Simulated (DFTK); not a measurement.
## NbRh in DFTK: convergence with k mesh

The system is NbRh.

```
Rh Nb
1.0
     2.84200    0.00000    0.00000
     0.00000    2.84200    0.00000
     0.00000    0.00000    3.80900
Rh Nb
1 1
Direct
  0.49796 0.49400 0.50008
  0.99886 0.01433 0.98273
```

The cell isn't the ideal one: atoms moved at random.

* Program: DFTK 0.8.2
* Task: convergence study
* Functional: PBEsol
* Potentials or basis: dojo.nc.sr.pbesol.v0_4_1.standard.upf (PBEsol)
* Cutoff: 1197 eV
* k mesh: 1 × 1 × 1
* Occupations: fermi-dirac, width 0.1 eV
* Spin: no spin polarisation

These are the settings of the first run; the series varies k mesh, with any setting tied to it.

Hardware: 1 thread of Intel(R) Xeon(R) 6975P-C (Granite Rapids) (shared host).

```tsv
k mesh	energy less the tightest run, at zero smearing (meV/atom)	pressure (GPa)	largest force (eV/Å)	gap on the mesh (eV)	SCF cycles
1 × 1 × 1	-2819.88	-14.91	0.732	0.856	14
3 × 3 × 2	-149.81	-3.30	0.525	0.000	13
4 × 4 × 3	-14.66	0.11	0.646	0.000	13
5 × 5 × 4	-0.02	1.07	0.679	0.000	12
7 × 7 × 5	22.56	0.63	0.650	0.000	12
8 × 8 × 6	0.00	0.10	0.607	0.000	12
```

Against the tightest run, the gap on the mesh stays within 0.01 eV from 3 × 3 × 2 on. Not settled before the last step: the energy (to 1 meV/atom), the pressure (to 0.1 GPa), the largest force (to 0.005 eV/Å). Meshes of other sizes hit other points, so gaps and Fermi surfaces needn't settle smoothly. The tightest run that finished is the yardstick and may itself not be fully converged.

Run times: 6 timed runs behind this took 5.4 s to 8.3 min of wall time each (median 99 s), on one thread of Intel Xeon 6975P-C (Granite Rapids). Launch command: `julia --threads=1 run.jl`. The machines were shared with other jobs, which can slow a run.
